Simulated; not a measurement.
# Ge (P6_3mc): further runs, part 2 of 2

Earlier steps stand in the parts before.

**5. Single point, LDA, 38.27 Å³/atom (volume scaled by 0.98)**

input.yaml

```yaml
crystal:
  lattice:
    - [4.0232197949, 0.0, 0.0]
    - [-2.0116098974, 3.4842105474, 0.0]
    - [0.0, 0.0, 10.919575844]
  atoms:
    - { symbol: Ge, position: [0.6666666667, 0.3333333333, 0.414848] }
    - { symbol: Ge, position: [0.3333333333, 0.6666666667, 0.914848] }
    - { symbol: Ge, position: [0.0, 0.0, 0.477452] }
    - { symbol: Ge, position: [0.0, 0.0, 0.977452] }
hamiltonian:
  xc: lda
  pseudopotentials: { kind: paw }
kpoints:
  mp_grid: { grid: [8, 8, 3] }
scf:
  occupations: { method: fermi_dirac, width: 0.05 }
output:
  forces: true
  stress: true
  eigenvalues: true
```

Launch:

```console
dft run input.yaml --threads 2 --pin off --max-ram 5632MiB --backend cpu --events-out ev --progress --plain --runs-dir out
```

Wall time 6.6 s (2 threads of Intel Xeon at 2.50GHz (Skylake/Cascade Lake), shared host); peak memory 0.39 GiB.

It converged, with:

| Quantity | Value |
| --- | --- |
| Free energy | -16860.4332 eV |
| Pressure | -2.0 GPa |
| Largest force | 0.231 eV/Å |
| Band gap on the k mesh | 0.68 eV, indirect (least direct gap 0.69 eV) |

Caveat: odd divisions of the mesh miss points on the zone boundary, where band edges often lie, so the gap on the mesh can be too wide; the PAW data sets come from PBE, with cores solved anew for the run's functional, which leaves a small shift of forces and pressure.

**6. Single point, LDA, 39.05 Å³/atom**

input.yaml, as its differences from that of step 5:

```diff
@@ -2,5 +2,5 @@
   lattice:
-    - [4.0232197949, 0.0, 0.0]
-    - [-2.0116098974, 3.4842105474, 0.0]
-    - [0.0, 0.0, 10.919575844]
+    - [4.0504045371, 0.0, 0.0]
+    - [-2.0252022685, 3.5077532247, 0.0]
+    - [0.0, 0.0, 10.993359]
   atoms:
@@ -21 +21,5 @@
   eigenvalues: true
+  write_density: true
+  write_potential: true
+  elf: true
+  volumetric_format: npy
```

Potentials or basis: built-in PAW.

Launch:

```console
dft run input.yaml --threads 2 --pin off --max-ram 5632MiB --backend cpu --events-out ev --progress --plain --runs-dir out
```

It took 9.8 s on 2 threads of Intel Xeon at 2.50GHz (Skylake/Cascade Lake), shared host; peak memory 0.41 GiB.

The run converged. Its results:

- Free energy: -16860.3886 eV
- Pressure: -2.5 GPa
- Largest force: 0.277 eV/Å
- Band gap on the k mesh: 0.56 eV, indirect (least direct gap 0.68 eV)

Caveat: odd divisions of the mesh miss points on the zone boundary, where band edges often lie, so the gap on the mesh can be too wide; the PAW data sets come from PBE, with cores solved anew for the run's functional, which leaves a small shift of forces and pressure.

**7. Single point, LDA, 39.83 Å³/atom (volume scaled by 1.02)**

input.yaml, as its differences from that of step 6:

```diff
@@ -2,5 +2,5 @@
   lattice:
-    - [4.0504045371, 0.0, 0.0]
-    - [-2.0252022685, 3.5077532247, 0.0]
-    - [0.0, 0.0, 10.993359]
+    - [4.07722919, 0.0, 0.0]
+    - [-2.0386145949, 3.5309840555, 0.0]
+    - [0.0, 0.0, 11.0661648237]
   atoms:
@@ -21,5 +21 @@
   eigenvalues: true
-  write_density: true
-  write_potential: true
-  elf: true
-  volumetric_format: npy
```

Launch:

```console
dft run input.yaml --threads 2 --pin off --max-ram 5632MiB --backend cpu --events-out ev --progress --plain --runs-dir out
```

It took 7.1 s on 2 threads of Intel Xeon at 2.50GHz (Skylake/Cascade Lake), shared host; peak memory 0.4 GiB.

The run converged. Its results:

```
Free energy            : -16860.3351 eV
Pressure               : -3.0 GPa
Largest force          : 0.319 eV/Å
Band gap on the k mesh : 0.44 eV, indirect (least direct gap 0.58 eV)
```

Caveat: odd divisions of the mesh miss points on the zone boundary, where band edges often lie, so the gap on the mesh can be too wide; the PAW data sets come from PBE, with cores solved anew for the run's functional, which leaves a small shift of forces and pressure.

**8. Single point, LDA, 40.61 Å³/atom (volume scaled by 1.04)**

input.yaml, as its differences from that of step 7:

```diff
@@ -2,5 +2,5 @@
   lattice:
-    - [4.07722919, 0.0, 0.0]
-    - [-2.0386145949, 3.5309840555, 0.0]
-    - [0.0, 0.0, 11.0661648237]
+    - [4.103705446, 0.0, 0.0]
+    - [-2.051852723, 3.5539131659, 0.0]
+    - [0.0, 0.0, 11.1380250504]
   atoms:
```

Launch:

```console
dft run input.yaml --threads 2 --pin off --max-ram 5632MiB --backend cpu --events-out ev --progress --plain --runs-dir out
```

It took 7.1 s on 2 threads of Intel Xeon at 2.50GHz (Skylake/Cascade Lake), shared host; peak memory 0.4 GiB.

Results (log left out):

```yaml
Free_energy: -16860.2737 eV
Pressure: -3.3 GPa
Largest_force: 0.358 eV/Å
Band_gap_on_the_k_mesh: 0.34 eV, indirect (least direct gap 0.50 eV)
```

Caveat: odd divisions of the mesh miss points on the zone boundary, where band edges often lie, so the gap on the mesh can be too wide; the PAW data sets come from PBE, with cores solved anew for the run's functional, which leaves a small shift of forces and pressure.

**9. Single point, LDA, 41.39 Å³/atom (volume scaled by 1.06)**

input.yaml, as its differences from that of step 8:

```diff
@@ -2,5 +2,5 @@
   lattice:
-    - [4.103705446, 0.0, 0.0]
-    - [-2.051852723, 3.5539131659, 0.0]
-    - [0.0, 0.0, 11.1380250504]
+    - [4.129844402, 0.0, 0.0]
+    - [-2.064922201, 3.5765501658, 0.0]
+    - [0.0, 0.0, 11.2089697979]
   atoms:
@@ -21 +21,5 @@
   eigenvalues: true
+  write_density: true
+  write_potential: true
+  elf: true
+  volumetric_format: npy
```

Potentials or basis: built-in PAW.

Launch:

```console
dft run input.yaml --threads 2 --pin off --max-ram 5632MiB --backend cpu --events-out ev --progress --plain --runs-dir out
```

Run time: 9.8 s. Hardware: 2 threads of Intel Xeon at 2.50GHz (Skylake/Cascade Lake), shared host; peak memory 0.42 GiB.

It converged, with:

```
Free energy            : -16860.2054 eV
Pressure               : -3.7 GPa
Largest force          : 0.397 eV/Å
Band gap on the k mesh : 0.25 eV, indirect (least direct gap 0.42 eV)
```

Caveat: odd divisions of the mesh miss points on the zone boundary, where band edges often lie, so the gap on the mesh can be too wide; the PAW data sets come from PBE, with cores solved anew for the run's functional, which leaves a small shift of forces and pressure.

**10. Equation of state, LDA**

This step only gathers the single runs of the series.

Results:

| Item | Value |
| --- | --- |
| Equilibrium volume | 35.84 Å³/atom (rough: see the caveat) |
| Bulk modulus at fixed shape and positions | 37 GPa (rough) |

Energy against volume, from the lowest point:
```
volume (Å³/atom)  energy (meV/atom)
          36.705               0.00
          37.486               5.61
          38.267              14.16
          39.048              25.28
          39.829              38.67
          40.610              54.03
          41.391              71.10
```

Caveat: the minimum lies near or beyond the end of the volumes run; the cell was scaled at fixed shape and fractional positions, which overstates the stiffness of a crystal with free parameters, most of all of layers and chains.

**11. Band structure, r2SCAN**

input.yaml

```yaml
crystal:
  lattice:
    - [4.0504045371, 0.0, 0.0]
    - [-2.0252022685, 3.5077532247, 0.0]
    - [0.0, 0.0, 10.993359]
  atoms:
    - { symbol: Ge, position: [0.6666666667, 0.3333333333, 0.414848] }
    - { symbol: Ge, position: [0.3333333333, 0.6666666667, 0.914848] }
    - { symbol: Ge, position: [0.0, 0.0, 0.477452] }
    - { symbol: Ge, position: [0.0, 0.0, 0.977452] }
hamiltonian:
  xc: r2scan
  pseudopotentials: { kind: paw }
kpoints:
  mp_grid: { grid: [8, 8, 3] }
  band_path:
    path:
      - [[0.0, 0.0, 0.0], [0.5, 0.0, 0.0], [0.3333333333, 0.3333333333, 0.0], [0.0, 0.0, 0.0], [0.0, 0.0, 0.5], [0.5, 0.0, 0.5], [0.3333333333, 0.3333333333, 0.5], [0.0, 0.0, 0.5]]
      - [[0.5, 0.0, 0.5], [0.5, 0.0, 0.0]]
      - [[0.3333333333, 0.3333333333, 0.0], [0.3333333333, 0.3333333333, 0.5]]
    npoints: 14
scf:
  occupations: { method: fermi_dirac, width: 0.05 }
  n_extra_bands: 10
output:
  forces: true
  stress: true
  eigenvalues: true
  fatbands: false
```

Launch:

```console
dft run input.yaml --threads 2 --pin off --max-ram 5632MiB --backend cpu --events-out ev --progress --plain --runs-dir out
```

Wall time 51 s (2 threads of Intel Xeon at 2.50GHz (Skylake/Cascade Lake), shared host); peak memory 0.91 GiB.

Results (log left out):

- Free energy: -17209.3491 eV
- Pressure: -1.8 GPa
- Largest force: 0.266 eV/Å
- Band gap along the path: none (metal or under the smearing width)

Forces in eV/Å, atoms in the order of the input:
```
Ge   0.000  0.000  0.266
Ge   0.000  0.000  0.266
Ge   0.000  0.000 -0.266
Ge   0.000  0.000 -0.266
```

Stress tensor (GPa, compression positive):
```
-2.28  0.00  0.00
 0.00 -2.28  0.00
 0.00  0.00 -0.89
```

Levels at the corners of the path, in eV from the Fermi level:
| point | band 24 | band 25 | band 26 | band 27 | band 28 | band 29 | band 30 | band 31 | band 32 | band 33 |
| --- | --- | --- | --- | --- | --- | --- | --- | --- | --- | --- |
| Γ | -3.42 | -0.54 | -0.54 | -0.53 | -0.53 | 0.71 | 0.88 | 1.82 | 4.02 | 4.07 |
| M | -7.66 | -2.13 | -2.11 | -1.32 | -1.13 | 0.64 | 0.88 | 1.86 | 1.92 | 5.37 |
| K | -8.52 | -3.86 | -3.86 | -0.22 | -0.01 | -0.01 | 0.22 | 4.75 | 4.75 | 6.38 |
| Γ | -3.42 | -0.54 | -0.54 | -0.53 | -0.53 | 0.71 | 0.88 | 1.82 | 4.02 | 4.07 |
| A | -3.67 | -0.53 | -0.53 | -0.53 | -0.53 | 0.75 | 0.75 | 2.81 | 2.81 | 4.08 |
| L | -7.66 | -2.12 | -2.12 | -1.21 | -1.21 | 0.72 | 0.72 | 1.90 | 1.90 | 5.93 |
| H | -8.53 | -3.86 | -3.86 | -0.01 | -0.01 | -0.01 | -0.01 | 4.57 | 4.57 | 6.65 |
| A | -3.67 | -0.53 | -0.53 | -0.53 | -0.53 | 0.75 | 0.75 | 2.81 | 2.81 | 4.08 |
| L | -7.66 | -2.12 | -2.12 | -1.21 | -1.21 | 0.72 | 0.72 | 1.90 | 1.90 | 5.93 |
| M | -7.66 | -2.13 | -2.11 | -1.32 | -1.13 | 0.64 | 0.88 | 1.86 | 1.92 | 5.37 |
| K | -8.52 | -3.86 | -3.86 | -0.22 | -0.01 | -0.01 | 0.22 | 4.75 | 4.75 | 6.38 |
| H | -8.53 | -3.86 | -3.86 | -0.01 | -0.01 | -0.01 | -0.01 | 4.57 | 4.57 | 6.65 |

Caveat: the PAW data sets come from PBE, with cores solved anew for the run's functional, which leaves a small shift of forces and pressure.

**12. The runs side by side**

| task | level | cutoff (eV) | points for each segment of the path | pressure (GPa) | largest force (eV/Å) |
| --- | --- | --- | --- | --- | --- |
| band structure | LDA | 420 | 14 | -2.5 | 0.28 |
| equation of state | LDA | 420 | - | - | - |
| band structure | r2SCAN | 500 | 14 | -1.8 | 0.27 |

Alike in all rows: potentials or basis built-in PAW; no spin polarisation; cell as given; k mesh 8 × 8 × 3; smearing fermi-dirac 0.05 eV.

Caveats: the PAW data sets come from PBE, with cores solved anew for the run's functional, which leaves a small shift of forces and pressure (some runs); the minimum lies near or beyond the end of the volumes run (some runs); the cell was scaled at fixed shape and fractional positions, which overstates the stiffness of a crystal with free parameters, most of all of layers and chains (some runs).

Absolute energies hang on the potentials; compare differences alone.
